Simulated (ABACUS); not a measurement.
# BiClO (P4/nmm) in ABACUS: reference runs, part 2 of 2

ABACUS 3.10.1.

**3. Single point, PBEsol (atoms moved at random, drawn with an rms of 0.05 Å)**

INPUT

```
INPUT_PARAMETERS
suffix              BiClO
calculation         scf
basis_type          pw
pseudo_dir          ./
symmetry            1
dft_functional      pbesol
ecutwfc             84
pseudo_rcut         7
nspin               1
nbands              34
ks_solver           dav
smearing_method     fd
smearing_sigma      0.00367493
scf_thr             1e-08
scf_nmax            100
mixing_type         broyden
mixing_beta         0.7
cal_force           1
cal_stress          1
kpar                4
```

STRU

```
ATOMIC_SPECIES
Bi 208.9804 Bi.upf
Cl 35.4500 Cl.upf
O 15.9990 O.upf

LATTICE_CONSTANT
1.8897261246

LATTICE_VECTORS
3.8855100000 0.0000000000 0.0000000000
0.0000000000 3.8855100000 0.0000000000
0.0000000000 0.0000000000 7.3489000000

ATOMIC_POSITIONS
Direct

Bi
0.0
2
0.0122710000 0.4791680000 0.6722240000 1 1 1
0.4946000000 -0.0099510000 0.3297180000 1 1 1

Cl
0.0
2
0.5045340000 -0.0016360000 0.8532400000 1 1 1
-0.0080130000 0.4944860000 0.1514770000 1 1 1

O
0.0
2
0.4882880000 0.5030900000 0.5012280000 1 1 1
-0.0061100000 -0.0283420000 0.4988880000 1 1 1
```

KPT

```
K_POINTS
0
Gamma
7 7 4 0 0 0
```

Potentials or basis: PseudoDojo NC SR 0.4.1 PBEsol standard, plane waves.

The run is started by

```bash
> OMP_NUM_THREADS=1 mpirun -np 4 abacus > log
```

running log:

```text
ABACUS v3.10.1

               Atomic-orbital Based Ab-initio Computation at UStc

 ------------------------------------------------------------------------------------

 READING GENERAL INFORMATION
                           global_out_dir = OUT.BiClO/
                           global_in_card = INPUT
                               pseudo_dir = ./
                              orbital_dir =
                                    DSIZE = 4
                                    GSIZE = 1

 READING UNITCELL INFORMATION
                                    ntype = 3
                  lattice constant (Bohr) = 1.88973
              lattice constant (Angstrom) = 1

 READING ATOM TYPE 1
                               atom label = Bi
                      L=0, number of zeta = 1
                      L=1, number of zeta = 1
                      L=2, number of zeta = 1
             number of atom for this type = 2

 READING ATOM TYPE 2
                               atom label = Cl
                      L=0, number of zeta = 1
                      L=1, number of zeta = 1
                      L=2, number of zeta = 1
             number of atom for this type = 2

 READING ATOM TYPE 3
                               atom label = O
                      L=0, number of zeta = 1
                      L=1, number of zeta = 1
                      L=2, number of zeta = 1
             number of atom for this type = 2

                        TOTAL ATOM NUMBER = 6
DIRECT COORDINATES
    atom                   x                   y                   z     mag                  vx                  vy                  vz
taud_Bi1            0.0122710000        0.4791680000        0.6722240000  0.0000        0.0000000000        0.0000000000        0.0000000000
taud_Bi2            0.4946000000        0.9900490000        0.3297180000  0.0000        0.0000000000        0.0000000000        0.0000000000
taud_Cl1            0.5045340000        0.9983640000        0.8532400000  0.0000        0.0000000000        0.0000000000        0.0000000000
taud_Cl2            0.9919870000        0.4944860000        0.1514770000  0.0000        0.0000000000        0.0000000000        0.0000000000
[... 262 lines left out ...]

 PW ALGORITHM --------------- ION=   1  ELEC=   1--------------------------------

 Density error is 1.22542316867
                          Error Threshold = 0.01
----------------------------------------------------------
     Energy           Rydberg                 eV
----------------------------------------------------------
 E_KohnSham     -458.7666869912      -6241.8409956629
 E_Harris       -454.5930336832      -6185.0555291981
 E_Fermi        0.6529337287         8.8836191262
----------------------------------------------------------
[... 99 lines left out ...]
 Density error is 1.68276544151e-09
                          Error Threshold = 7.39579399092e-11
----------------------------------------------------------
     Energy           Rydberg                 eV
----------------------------------------------------------
 E_KohnSham     -459.3239064176      -6249.4223548987
 E_KS(sigma->0) -459.3239064176      -6249.4223548987
 E_Harris       -459.3240163668      -6249.4238508340
 E_band         -14.2236952541       -193.5233020709
 E_one_elec     -166.9049866192      -2270.8588426350
 E_Hartree      118.5540025926       1613.0099559666
 E_xc           -120.2813460352      -1636.5116691882
 E_Ewald        -290.6915763559      -3955.0617990421
 E_entropy(-TS) -0.0000000000        -0.0000000000
 E_descf        0.0000000000         0.0000000000
 E_exx          0.0000000000         0.0000000000
 E_Fermi        0.6819983520         9.2790636140
----------------------------------------------------------

 charge density convergence is achieved
 final etot is -6249.4223549 eV
 EFERMI = 9.279063614 eV

 STATE ENERGY(eV) AND OCCUPATIONS    NSPIN == 1
 1/25 kpoint (Cartesian) = 0.0000 0.0000 0.0000 (9725 pws)
       1       -13.8899      0.0102041
       2       -13.6971      0.0102041
       3       -13.6912      0.0102041
       4       -13.6765      0.0102041
       5       -13.6722      0.0102041
       6       -13.6341      0.0102041
[... 206 lines left out ...]
      33        14.0943    3.05802e-44
      34        14.3224    3.19085e-46

[... levels at 19 further k points ...]

------------------------------------------------------------------------------------------
 TOTAL-FORCE (eV/Angstrom)
------------------------------------------------------------------------------------------
                       Bi1        -0.3300295653         0.0438193999         0.1100248358
                       Bi2         0.0091075099         0.0211666123        -0.1911503697
                       Cl1        -0.1210445039        -0.1090914105        -0.0381284844
                       Cl2         0.0261140016         0.0067446621        -0.0434071907
                        O1         0.4060269341        -0.6682185929        -0.0067303812
                        O2         0.0098256235         0.7055793291         0.1693915901
------------------------------------------------------------------------------------------

----------------------------------------------------------------
 TOTAL-STRESS (KBAR)
----------------------------------------------------------------
         8.3805874587        -0.6663044096        -9.2965305348
        -0.6663044096         2.6909499950        -3.0507711032
        -9.2965305348        -3.0507711032         6.2113622765
----------------------------------------------------------------
 TOTAL-PRESSURE: 5.760967 KBAR

 --------------------------------------------
 !FINAL_ETOT_IS -6249.4223548987220056 eV
 --------------------------------------------
```

What came out:

```yaml
Free_energy: -6249.4224 eV
Pressure: 0.6 GPa
Largest_force: 0.782 eV/Å
Band_gap_on_the_k_mesh: 2.45 eV, indirect (least direct gap 2.85 eV)
```

Forces on the atoms (eV/Å):
```
Bi  -0.330  0.044  0.110
Bi   0.009  0.021 -0.191
Cl  -0.121 -0.109 -0.038
Cl   0.026  0.007 -0.043
O    0.406 -0.668 -0.007
O    0.010  0.706  0.169
```

Stress tensor (GPa, compression positive):
```
 0.84 -0.07 -0.93
-0.07  0.27 -0.31
-0.93 -0.31  0.62
```

Levels at points of the mesh, in eV from the valence-band top:
```tsv
k point	band 25	band 26	band 27	band 28	band 29	band 30	band 31	band 32
(0.00, 0.00, 0.00)	-1.20	-1.11	-0.95	-0.79	2.96	3.66	5.23	5.33
(0.00, 0.00, 0.50)	-0.89	-0.88	-0.46	-0.40	2.45	2.89	5.25	5.33
```

Caveat: spin-orbit coupling is left out, which as a rule narrows the gap of such compounds by several tenths of an eV; an odd mesh through Γ misses points on the zone boundary, where band edges often lie.
